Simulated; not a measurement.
## Band topology of BaBiClO2 with spin–orbit coupling — the program, plane waves and PAW

Space group I4mm (No. 107), 5 atoms in the cell of the first input below: a = 7.514 Å, b = 7.514 Å, c = 7.514 Å, α = 148.44°, β = 148.44°, γ = 45.24°.

The structure comes from the Materials Project database of computed cells (whether it is a measured phase wasn't checked), with its volume kept and shape and atoms relaxed; such computed volumes mostly lie a few per cent over measured ones, and more in layered crystals (pressure -0.3 GPa with this functional, without spin–orbit coupling). Functional: PBE.

Input:

```yaml
crystal:
  lattice:
    - [-2.043569575, 2.043569575, 6.9359854048]
    - [2.043569575, -2.043569575, 6.9359854048]
    - [2.043569575, 2.043569575, -6.9359854048]
  atoms:
    - { symbol: Ba, position: [0.8608734859, 0.8608734859, 0.0] }
    - { symbol: Bi, position: [0.174280466, 0.174280466, 0.0] }
    - { symbol: Cl, position: [0.47922953, 0.47922953, 0.0] }
    - { symbol: O, position: [0.7428077591, 0.2428077591, 0.5] }
    - { symbol: O, position: [0.2428077591, 0.7428077591, 0.5] }
basis:
  ecutwfc: 420
  ecutrho_ratio: 4
kpoints:
  mp_grid: { grid: [6, 6, 6] }
hamiltonian:
  xc: pbe
scf:
  occupations: { method: gaussian, width: 0.05 }
output:
  forces: true
  stress: true
  eigenvalues: true
  populations: true
  topological_invariants: true
magnetization:
  noncollinear: true
  spin_orbit: true
```

```bash
dft run input.yaml --threads 8 --pin off --max-ram 15360MiB --backend cpu --events-out ev --progress --plain --runs-dir out
```

Time: 2.5 min on 8 threads of Arm Neoverse V2, with other jobs on the host, peak memory 1.5 GiB.

Without spin–orbit coupling the gap on a 10×10×10 mesh is 1.69 eV. With it, in a separate run (self-consistent on 10×10×10, bands on 12×12×12), a gap of 1.49 eV parts the filled from the empty bands (a gap on a mesh is an upper bound, as the edges may lie between its points, so gaps on unlike meshes don't measure the coupling's effect alone). The indices are those of the lowest 44 bands, and their direct separation from the next band is open. They come from Wilson loops on the time-reversal planes.

Question: The cell is scaled in volume by 0.96 and 1.05 with the atoms carried along. Do the indices change?

Answer: No.

```tsv
volume ratio	pressure with spin–orbit coupling (GPa)	smallest direct separation sampled (eV)	at k	separation	Z2
0.96	2.8	2.113	0.45 0.55 0.45	open	(0;000)
1.00	-0.1	1.968	0.45 0.55 0.45	open	(0;000)
1.05	-2.8	1.782	0.49 0.49 0.58	open	(0;000)
```

Caveats: Kohn–Sham gaps are too small; Z2 indices don't see topology that rests on crystal symmetry, and an even number of inversions cancels; atoms feel forces of up to 0.12 eV/Å at volume ratio 1.00; atoms feel forces of up to 0.49 eV/Å at volume ratio 1.05; atoms feel forces of up to 0.70 eV/Å at volume ratio 0.96.

BaBiClO2 is a trivial insulator in the strong and weak Z2 sense at all three volumes. The smallest sampled direct separation falls steadily on expansion, from 2.113 to 1.782 eV, but stays far from the closure that a change of index would need. At the unscaled volume it clearly exceeds the 1.49 eV gap, so the gap is indirect on the sampled mesh.

The chemistry fits this picture. Filled O 2p and Cl 3p states, with some Bi 6s admixture, should form the upper valence band, and empty Bi 6p states the lower conduction band. Spin–orbit coupling splits the Bi 6p shell, but heavy atoms alone don't make a topological insulator: the coupling must also invert the band order, and here the ionic separation between anion and cation states is probably too large for that. Expansion likely narrows it by weakening the Bi–O antibonding interaction that raises the 6p states, and by lowering the Madelung contribution; uniform scaling can't separate the two. Other arrangements of Ba and Bi remain untested.
